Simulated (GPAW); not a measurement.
# SnS2 (Berndtite-2T) (P-3m1) in GPAW: convergence with response cutoff (eV)

Aim: find how far response cutoff (eV) must go before the results for SnS2 (Berndtite-2T) settle, at LDA. This setting moves, with any that are tied to it; all else stays.

Everything below comes from runs of GPAW 26.7.0. Logs are shortened: lines on timing, memory, paths and dates and some standing lists are left out, and cuts for length are marked. The log counts tension as positive stress, the text compression.

### Step 1. Starting point

The structure is trigonal, space group P-3m1 (No. 164). Conventional cell: a = 3.639 Å, b = 3.639 Å, c = 5.868 Å, α = 90.00°, β = 90.00°, γ = 120.00°. Around Sn (site symmetry -3m) lie 6 S at 2.56 Å. S (site symmetry 3m) is surrounded by 3 Sn at 2.56 Å.

### Step 2. With response cutoff (eV) 40

Contents of run.py:

```python
import json
import numpy as np
from ase.dft.bandgap import bandgap
from ase.io import read, write
from gpaw import GPAW, PW
from gpaw.response.g0w0 import G0W0

atoms = read('POSCAR')

calc = GPAW(mode=PW(400),
            xc='LDA',
            kpts={'size': (4, 4, 2), 'gamma': True},
            occupations={'name': 'fermi-dirac', 'width': 0.001},
            nbands=24,
            convergence={'density': 1e-06},
            maxiter=150,
            txt='gpaw.txt')
atoms.calc = calc
energy = atoms.get_potential_energy()
calc.write('gs.gpw')
write('result.traj', atoms)
print(f'Energy: {energy:.6f} eV')
print('Fermi level:', round(calc.get_fermi_level(), 4), 'eV')
print(f'Gap: {bandgap(calc)[0]:.4f} eV, direct: {bandgap(calc, direct=True)[0]:.4f} eV')

calc.diagonalize_full_hamiltonian(nbands=42)
calc.write('full.gpw', mode='all')

ibz = calc.get_ibz_k_points()
gap, vbm, cbm = bandgap(calc, output=None)
gap, direct, _ = bandgap(calc, direct=True, output=None)
gamma = int(np.abs(ibz).sum(1).argmin())
kpts = sorted({gamma, vbm[1], cbm[1], direct[1]})
gw = G0W0(calc='full.gpw',
          filename='gw',
          ecut=40,
          ecut_extrapolation=False,
          relbands=(-1, 1),
          kpts=kpts,
          integrate_gamma='WS',
          nbands=38,
          ppa=True)
gw.calculate()
results = {mode: {key: np.asarray(r[key]).tolist() for key in ['f', 'eps', 'vxc', 'exx', 'sigma', 'Z', 'qp', 'sigma_eskn']}
           for mode, r in gw.all_results.items()}
json.dump({'kpts': ibz[kpts].tolist(), 'results': results}, open('gw.json', 'w'))
for mode, r in results.items():
    f, qp = np.array(r['f']), np.array(r['qp'])
    print(mode, 'quasiparticle energies (eV):')
    print(qp.round(3))
    print(mode, 'gap:', round(qp[f < 0.5].min() - qp[f > 0.5].max(), 4), 'eV')
```

Contents of POSCAR:

```
SnS2
1.0
    3.6390000000      0.0000000000      0.0000000000
   -1.8195000000      3.1514664444      0.0000000000
    0.0000000000      0.0000000000      5.8680000000
Sn S
1 2
Direct
    0.0000000000      0.0000000000      0.0000000000
    0.6666666667      0.3333333333      0.7500000000
    0.3333333333      0.6666666667      0.2500000000
```

Potentials or basis: the program's PAW data sets (release 1.2.1) made for this functional, pw.

Command:

```bash
OMP_NUM_THREADS=1 python run.py
```

Run time: 36 s. Hardware: 1 thread of Arm Neoverse V1, shared host; peak memory 0.36 GiB.

What came out:

```
Free energy                              : -15.0756 eV
Band gap on the k mesh, mean-field level : 1.33 eV, indirect (least direct gap 1.72 eV)
Quasiparticle gap                        : 2.32 eV
Least direct quasiparticle gap           : 2.84 eV
```

### Step 3. With response cutoff (eV) 60

run.py, as its differences from that of step 2:

```diff
@@ -25,3 +25,3 @@
 
-calc.diagonalize_full_hamiltonian(nbands=42)
+calc.diagonalize_full_hamiltonian(nbands=75)
 calc.write('full.gpw', mode='all')
@@ -35,3 +35,3 @@
           filename='gw',
-          ecut=40,
+          ecut=60,
           ecut_extrapolation=False,
@@ -40,3 +40,3 @@
           integrate_gamma='WS',
-          nbands=38,
+          nbands=71,
           ppa=True)
```

POSCAR is that of step 2.

Potentials or basis: the program's PAW data sets (release 1.2.1) made for this functional, pw.

Command:

```bash
OMP_NUM_THREADS=1 python run.py
```

It took 48 s on 1 thread of Arm Neoverse V1, shared host; peak memory 0.36 GiB.

What came out:

```yaml
Free_energy: -15.0756 eV
Band_gap_on_the_k_mesh_mean-field_level: 1.33 eV, indirect (least direct gap 1.72 eV)
Quasiparticle_gap: 2.30 eV
Least_direct_quasiparticle_gap: 2.82 eV
```

### Step 4. With response cutoff (eV) 80

run.py, as its differences from that of step 3:

```diff
@@ -25,3 +25,3 @@
 
-calc.diagonalize_full_hamiltonian(nbands=75)
+calc.diagonalize_full_hamiltonian(nbands=113)
 calc.write('full.gpw', mode='all')
@@ -35,3 +35,3 @@
           filename='gw',
-          ecut=60,
+          ecut=80,
           ecut_extrapolation=False,
@@ -40,3 +40,3 @@
           integrate_gamma='WS',
-          nbands=71,
+          nbands=109,
           ppa=True)
```

POSCAR is that of step 3.

Command:

```bash
OMP_NUM_THREADS=1 python run.py
```

Run time: 66 s. Hardware: 1 thread of Arm Neoverse V1, shared host; peak memory 0.36 GiB.

Results (log left out):

| Property | Result |
| --- | --- |
| Free energy | -15.0756 eV |
| Band gap on the k mesh, mean-field level | 1.33 eV, indirect (least direct gap 1.72 eV) |
| Quasiparticle gap | 2.32 eV |
| Least direct quasiparticle gap | 2.84 eV |

### Step 5. With response cutoff (eV) 100

run.py, as its differences from that of step 4:

```diff
@@ -25,3 +25,3 @@
 
-calc.diagonalize_full_hamiltonian(nbands=113)
+calc.diagonalize_full_hamiltonian(nbands=156)
 calc.write('full.gpw', mode='all')
@@ -35,3 +35,3 @@
           filename='gw',
-          ecut=80,
+          ecut=100,
           ecut_extrapolation=False,
@@ -40,3 +40,3 @@
           integrate_gamma='WS',
-          nbands=109,
+          nbands=152,
           ppa=True)
```

POSCAR is that of step 4.

Command:

```bash
OMP_NUM_THREADS=1 python run.py
```

Wall time 92 s (1 thread of Arm Neoverse V1, shared host); peak memory 0.36 GiB.

Results (log left out):

```
Free energy                              : -15.0756 eV
Band gap on the k mesh, mean-field level : 1.33 eV, indirect (least direct gap 1.72 eV)
Quasiparticle gap                        : 2.34 eV
Least direct quasiparticle gap           : 2.85 eV
```

### Step 6. With response cutoff (eV) 125

run.py, as its differences from that of step 5:

```diff
@@ -25,3 +25,3 @@
 
-calc.diagonalize_full_hamiltonian(nbands=156)
+calc.diagonalize_full_hamiltonian(nbands=217)
 calc.write('full.gpw', mode='all')
@@ -35,3 +35,3 @@
           filename='gw',
-          ecut=100,
+          ecut=125,
           ecut_extrapolation=False,
@@ -40,3 +40,3 @@
           integrate_gamma='WS',
-          nbands=152,
+          nbands=213,
           ppa=True)
```

POSCAR is that of step 5.

Potentials or basis: the program's PAW data sets (release 1.2.1) made for this functional, pw.

Command:

```bash
OMP_NUM_THREADS=1 python run.py
```

Run time: 2.3 min. Hardware: 1 thread of Arm Neoverse V1, shared host; peak memory 0.37 GiB.

It converged, with:

```
Free energy                              : -15.0756 eV
Band gap on the k mesh, mean-field level : 1.33 eV, indirect (least direct gap 1.72 eV)
Quasiparticle gap                        : 2.35 eV
Least direct quasiparticle gap           : 2.85 eV
```

### Step 7. With response cutoff (eV) 150

run.py, as its differences from that of step 6:

```diff
@@ -25,3 +25,3 @@
 
-calc.diagonalize_full_hamiltonian(nbands=217)
+calc.diagonalize_full_hamiltonian(nbands=284)
 calc.write('full.gpw', mode='all')
@@ -35,3 +35,3 @@
           filename='gw',
-          ecut=125,
+          ecut=150,
           ecut_extrapolation=False,
@@ -40,3 +40,3 @@
           integrate_gamma='WS',
-          nbands=213,
+          nbands=280,
           ppa=True)
```

POSCAR is that of step 6.

Command:

```bash
OMP_NUM_THREADS=1 python run.py
```

It took 3.6 min on 1 thread of Arm Neoverse V1, shared host; peak memory 0.39 GiB.

The run converged. Its results:

| Quantity | Value |
| --- | --- |
| Free energy | -15.0756 eV |
| Band gap on the k mesh, mean-field level | 1.33 eV, indirect (least direct gap 1.72 eV) |
| Quasiparticle gap | 2.36 eV |
| Least direct quasiparticle gap | 2.84 eV |

### Step 8. With response cutoff (eV) 200

run.py, as its differences from that of step 7:

```diff
@@ -25,3 +25,3 @@
 
-calc.diagonalize_full_hamiltonian(nbands=284)
+calc.diagonalize_full_hamiltonian(nbands=436)
 calc.write('full.gpw', mode='all')
@@ -35,3 +35,3 @@
           filename='gw',
-          ecut=150,
+          ecut=200,
           ecut_extrapolation=False,
@@ -40,3 +40,3 @@
           integrate_gamma='WS',
-          nbands=280,
+          nbands=432,
           ppa=True)
```

POSCAR is that of step 7.

Command:

```bash
OMP_NUM_THREADS=1 python run.py
```

Wall time 8.5 min (1 thread of Arm Neoverse V1, shared host); peak memory 0.51 GiB.

Results (log left out):

* Free energy: -15.0756 eV
* Band gap on the k mesh, mean-field level: 1.33 eV, indirect (least direct gap 1.72 eV)
* Quasiparticle gap: 2.37 eV
* Least direct quasiparticle gap: 2.85 eV

### Step 9. With response cutoff (eV) 250

run.py, as its differences from that of step 8:

```diff
@@ -25,3 +25,3 @@
 
-calc.diagonalize_full_hamiltonian(nbands=436)
+calc.diagonalize_full_hamiltonian(nbands=608)
 calc.write('full.gpw', mode='all')
@@ -35,3 +35,3 @@
           filename='gw',
-          ecut=200,
+          ecut=250,
           ecut_extrapolation=False,
@@ -40,3 +40,3 @@
           integrate_gamma='WS',
-          nbands=432,
+          nbands=604,
           ppa=True)
```

POSCAR is that of step 8.

Potentials or basis: the program's PAW data sets (release 1.2.1) made for this functional, pw.

Command:

```bash
OMP_NUM_THREADS=1 python run.py
```

gpaw.txt:

```text
__  _  _
 | _ |_)|_||  |
 |__||  | ||/\| - 26.7.0

Input parameters:
  mode=PW(ecut=400.0),
  convergence={'density': 1e-06},
  kpts=MonkhorstPack(size=(4, 4, 2), gamma=True),
  maxiter=150,
  nbands=24,
  occupations=Occupations(name='fermi-dirac', width=0.001),
  xc=XC(name='LDA')

Diagonalizing LCAO Hamiltonian
Converting LCAO to pw mode

            S

         S

       Sn

Atoms  # Å, Bohr magnetons
|   | symbol |         x |        y |        z |    initial magnetic moments |
|---|--------|-----------|----------|----------|-----------------------------|
| 0 |     Sn |  0.000000 | 0.000000 | 0.000000 | ( 0.0000,  0.0000,  0.0000) |
| 1 |      S |  1.819500 | 1.050489 | 4.401000 | ( 0.0000,  0.0000,  0.0000) |
| 2 |      S | -0.000000 | 2.100978 | 1.467000 | ( 0.0000,  0.0000,  0.0000) |

Unit cell  # Å
| periodic |         x |        y |        z |  lengths |     angles |
|----------|-----------|----------|----------|----------|------------|
|      yes |  3.639000 | 0.000000 | 0.000000 | 3.639000 |  90.000000 |
|      yes | -1.819500 | 3.151466 | 0.000000 | 3.639000 |  90.000000 |
|      yes |  0.000000 | 0.000000 | 5.868000 | 5.868000 | 120.000000 |

Number of symmetries: 12
Symmetry operations  # r_c * U_cc + t_c -> r_c
|    | kind |            matrix            |
|----|------|------------------------------|
|  0 |  σ   |  1, 1, 0,  0,-1, 0,  0, 0, 1 |
|  1 |  S6  |  1, 1, 0, -1, 0, 0,  0, 0,-1 |
|  2 |  E   |  1, 0, 0,  0, 1, 0,  0, 0, 1 |
|  3 |  C2  |  1, 0, 0, -1,-1, 0,  0, 0,-1 |
|  4 |  C2  |  0, 1, 0,  1, 0, 0,  0, 0,-1 |
|  5 |  C3  |  0, 1, 0, -1,-1, 0,  0, 0, 1 |
|  6 |  S6  |  0,-1, 0,  1, 1, 0,  0, 0,-1 |
|  7 |  σ   |  0,-1, 0, -1, 0, 0,  0, 0, 1 |
|  8 |  σ   | -1, 0, 0,  1, 1, 0,  0, 0, 1 |
|  9 |  i   | -1, 0, 0,  0,-1, 0,  0, 0,-1 |
| 10 |  C3  | -1,-1, 0,  1, 0, 0,  0, 0, 1 |
| 11 |  C2  | -1,-1, 0,  0, 1, 0,  0, 0,-1 |

BZ-sampling:
  Number of BZ points: 32
  Number of IBZ points: 8

  Monkhorst-Pack size: [4, 4, 2]
  Monkhorst-Pack shift: [0.125, 0.125, 0.25]

K-points  # in reciprocal-cell coordinates
|   |                                coordinates |     weight |
|---|--------------------------------------------|------------|
| 0 | (  0.00000000,   0.00000000,   0.00000000) | 0.03125000 |
| 1 | (  0.00000000,   0.00000000,   0.50000000) | 0.03125000 |
| 2 | (  0.25000000,   0.00000000,   0.00000000) | 0.18750000 |
| 3 | (  0.25000000,   0.00000000,   0.50000000) | 0.18750000 |
| 4 | (  0.50000000,   0.25000000,   0.00000000) | 0.18750000 |
| 5 | (  0.50000000,   0.25000000,   0.50000000) | 0.18750000 |
| 6 | (  0.50000000,   0.50000000,   0.00000000) | 0.09375000 |
| 7 | (  0.50000000,   0.50000000,   0.50000000) | 0.09375000 |

Plane wave coefficients: 1237
Cutoff: 400.0 eV

Spin-components: 1 (collinear spins)
Bands:           24
Projectors:      16
Spin-degeneracy: 2
Datatype:        complex128

Density:
  Valence electrons: 26.0
  Components: 1
  Grid points: [18 18 28]
  Charge: 0.0  # |e|

Potential:
  Grid points: [18 18 28]

species:
  Sn:
    name:    Tin
    Z:       50.0
    valence: 14
    core:    36
    charge:  0.0  # [|e|]
    compensation charges:
      type: gauss
      rc: 0.38  # [Å]
      lmax: 2
    cutoffs:
      filter: 2.23  # [Å]
      core: 2.35  # [Å]
    projectors
    | kind |    occ | energy [eV] | rcut [Å] |
    |------|--------|-------------|----------|
    |   5s |  2.000 |     -10.799 |    1.201 |
    |   5p |  2.000 |      -3.869 |    1.270 |
    |   4d | 10.000 |     -25.910 |    1.185 |
    |    s |        |      16.413 |    1.201 |
    |    p |        |      23.342 |    1.270 |
    |    d |        |       1.302 |    1.185 |

    Using partial waves for Sn as LCAO basis

  S:
    name:    Sulfur
    Z:       16.0
    valence: 6
    core:    10
    charge:  0.0  # [|e|]
    compensation charges:
      type: gauss
      rc: 0.24  # [Å]
      lmax: 2
    cutoffs:
      filter: 1.77  # [Å]
      core: 1.66  # [Å]
    projectors
    | kind |    occ | energy [eV] | rcut [Å] |
    |------|--------|-------------|----------|
    |   3s |  2.000 |     -17.278 |    0.974 |
    |   3p |  4.000 |      -7.106 |    0.979 |
    |    s |        |       9.933 |    0.974 |
    |    p |        |      20.105 |    0.979 |
    |    d |        |       0.000 |    0.900 |

    Using partial waves for S as LCAO basis

Reference energy: -189514.754698  # eV

eigensolver:
  PPCG
  Converge bands: occupied
  niter=2

density mixing:
  MSR1-Mixer
  Pratt-step length: 0.05
  Maximum mixing coefficient: 0.75
  Old densities: 10
  SVD Regularization: 0.005
  Good broyden scale: 1.0
  Trust region scale: 1.0
  Backstep threshold: 4.0
  History deletion threshold: 6.0
  Fourier metric: weight=20.0, sigma=0.015

occupation numbers:
  Fermi-Dirac:
    width: 0.0010  # eV

poisson solver:
  ecut: 3200.0  # eV

xc functional:
  name: None

convergence criteria:
- Maximum integral of absolute [dens]ity change: 1e-06 electrons / valence electron
- Maximum [total energy] change in last 3 cyles: 0.0005 eV / valence electron
- Maximum integral of absolute [eigenst]ate change: 4e-08 eV^2 / valence electron
maximum number of iterations: 150

SCF iterations
|iter     | |      energy | eigst |  dens |
|---------|-|-------------|-------|-------|
|iter:   1| |  -15.546912 | +0.02 |       |
|iter:   2| |  -15.455427 | -1.88 | -1.16 |
|iter:   3| |  -15.111790 | -1.70 | -1.20 |
|iter:   4| |  -15.078341 | -2.58 | -1.65 |
|iter:   5| |  -15.076355 | -4.10 | -2.07 |
|iter:   6| |  -15.075636c| -4.22 | -2.39 |
|iter:   7| |  -15.075636c| -5.96 | -3.40 |
|iter:   8| |  -15.075636c| -7.13 | -3.95 |
|iter:   9| |  -15.075636c| -7.64c| -4.63 |
|iter:  10| |  -15.075636c| -8.30c| -5.54 |
|iter:  11| |  -15.075636c| -8.77c| -6.11c|

Converged in 11 steps
Energy contributions relative to reference atoms: (reference = -189514.754698)

Energy contributions:
  Kinetic:          21.004240
  Coulomb:         -19.001421
  Zero:              0.060444
  External:          0.000000
  Xc:              -17.138900
  Entropy:          -0.000000
  Spinorbit:         0.000000
  ----------------------------
  Free energy:     -15.075636
  Extrapolated:    -15.075636

dipole moment: (-6.095004, -10.556857, -19.656765)  # |e|*Ang

Fermi level: 5.236
Eigenvalues  # (at kpt = [0.000, 0.000, 0.000])
| band index |      eig [eV] | occ [0-2] |
|------------|---------------|-----------|
|          0 |       -16.299 |     2.000 |
|        ... |               |           |
|          5 |        -9.328 |     2.000 |
|          6 |        -7.178 |     2.000 |
|          7 |        -1.194 |     2.000 |
|          8 |         3.901 |     2.000 |
|          9 |         3.901 |     2.000 |
|         10 |         4.212 |     2.000 |
|         11 |         4.212 |     2.000 |
|         12 |         4.580 |     2.000 |
|         13 |         6.303 |     0.000 |
|         14 |         8.003 |     0.000 |
|         15 |         9.832 |     0.000 |
|         16 |         9.832 |     0.000 |
|         17 |        13.354 |     0.000 |
|         18 |        13.983 |     0.000 |
|         19 |        13.983 |     0.000 |
|         20 |        14.889 |     0.000 |
|        ... |               |           |
|         23 |        15.937 |     0.000 |

Gap: 1.333 eV
Transition (v -> c):
  (s=0, k=0, n=12, [0.00, 0.00, 0.00]) -> (s=0, k=7, n=13, [0.50, 0.50, 0.50])
Direct/indirect transitions are different
Direct gap: 1.723 eV
Transition at: (s=0, k=0, n=12, [0.00, 0.00, 0.00])
# Writing to gs.gpw (mode='')

Matrix size: 1237x1237
# Writing to full.gpw (mode='all')
```

stdout:

```text
Energy: -15.075636 eV
Fermi level: 5.2357 eV
Gap: 1.3329 eV, direct: 1.7229 eV
IBZ(<points: 8, symmetries: 12>)
Occupied bands: 13
Calculating eigenvalues:
  k-points: 2
  Bands: 12-13 (inclusive)
HSE06-eigenvalue shifts:
  min: -2.520 eV
  ave: 0.810 eV
  max: 4.335 eV
GW quasiparticle energies (eV):
[[[3.981 6.828]
  [3.344 6.363]]]
GW gap: 2.3812 eV
```

gw.w.txt:

```text
FrequencyGridDescriptor(from 0.000+0.000j to 0.000+27.211j eV, 2 points)
FrequencyGridDescriptor(from 0.000+0.000j to 0.000+27.211j eV, 2 points)

BZ k-points: Symmetries present (total): 12

32 k-points: 4 x 4 x 2 Monkhorst-Pack grid + [1/8,1/8,1/4]
8 k-points in the irreducible part of the Brillouin zone
       k-points in crystal coordinates                weights
[... 126 lines left out ...]
                                                                   GW
  12   1.000   4.580 -15.961 -18.481   1.735  -0.312   0.762   3.981
  13   0.000   6.303 -16.024 -11.689  -3.674  -0.258   0.795   6.828

k-point 1 (7): (0.500, 0.500, 0.500)                GW
band       f     eps     vxc     exx   sigma  dsigma       Z      qp
                                                                   GW
  12   1.000   3.916 -15.649 -18.119   1.719  -0.313   0.762   3.344
  13   0.000   5.913 -15.085 -11.190  -3.325  -0.268   0.788   6.363
```

Run time: 19 min. Hardware: 1 thread of Arm Neoverse V1, shared host; peak memory 0.67 GiB.

What came out:

```yaml
Free_energy: -15.0756 eV
Band_gap_on_the_k_mesh_mean-field_level: 1.33 eV, indirect (least direct gap 1.72 eV)
Quasiparticle_gap: 2.38 eV
Least_direct_quasiparticle_gap: 2.85 eV
```

### Step 10. Result

| response cutoff (eV) | quasiparticle gap at the points computed (eV) | SCF cycles | CPU time (s) | peak memory (GiB) |
| --- | --- | --- | --- | --- |
| 40 | 2.317 | 11 | 36 | 0.36 |
| 60 | 2.300 | 11 | 48 | 0.36 |
| 80 | 2.316 | 11 | 66 | 0.36 |
| 100 | 2.337 | 11 | 92 | 0.36 |
| 125 | 2.350 | 11 | 140 | 0.37 |
| 150 | 2.361 | 11 | 210 | 0.39 |
| 200 | 2.373 | 11 | 510 | 0.51 |
| 250 | 2.381 | 11 | 1200 | 0.67 |

Against the tightest run, the quasiparticle gap at the points computed stays within 0.05 eV from 100 on. The tightest run that finished is the yardstick and may itself not be fully converged.

Caveats: all runs use coarse meshes; the quasiparticle gap is taken among the few k points that were corrected; the long-wavelength limit can be off by a per cent or two; spin-orbit coupling is left out, which moves the levels of the heavy elements.
